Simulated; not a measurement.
**WO₃, one structure, two calculations**

Cell: a computed structure from the Materials Project (it need not be an observed phase), atoms as given.

```cif
data_WO3
_symmetry_space_group_name_H-M 'P4/ncc:1'
_symmetry_Int_Tables_number 130
_cell_length_a 5.2366
_cell_length_b 5.2366
_cell_length_c 7.8992
_cell_angle_alpha 90.000
_cell_angle_beta 90.000
_cell_angle_gamma 90.000
loop_
_atom_site_label
_atom_site_type_symbol
_atom_site_symmetry_multiplicity
_atom_site_Wyckoff_symbol
_atom_site_fract_x
_atom_site_fract_y
_atom_site_fract_z
W W 4 c 0.0000 0.5000 0.2167
O5 O 8 f 0.2970 0.2970 0.7500
O13 O 4 c 0.0000 0.5000 0.9942
```

One atom of each set is listed.

First run. All values are calculated (DFT, PBE, plane waves and PAW, scalar-relativistic, 420 eV cutoff, Γ-centred 4×4×3 k-points, Fermi–Dirac smearing 0.02 eV), not measured.

| site | V_zz (10²¹ V/m²) | η |
| --- | --- | --- |
| W | 18.31 | 0.00 |
| O5 | 4.51 | 0.46 |
| O13 | 1.76 | 0.00 |

Second run. The same atoms and settings, except that the functional is r2SCAN and the cutoff is 500 eV.

Question: Given the first result, estimate the second.

Answer: 

```csv
site,V_zz,η,change of V_zz
W,19.32,0.00,+1.01
O5,4.81,0.41,+0.30
O13,1.90,0.00,+0.14
```

The largest change of V_zz is on W, from 18.31 to 19.32. In per cent, |V_zz| changes by +6 on W, +7 to +8 on O (all sites that start above 0.5).

Without spin–orbit coupling the gradients at and beside W can be off by some per cent, at some sites by more.
For the second run: The largest force is 0.5 eV/Å, so the atoms aren't at the calculated equilibrium and relaxing them would move these values.

Of two timed runs behind this (inputs of 16 atoms), the shorter took 19 s of wall time and the longer 39 s, on one thread of Arm Neoverse V1. Launch command: `dft run input.yaml --threads 1 --pin off --max-ram 2560MiB --backend cpu --events-out ev --progress --plain --runs-dir out`. The hosts were shared, so the times are rough. The program was a development build.
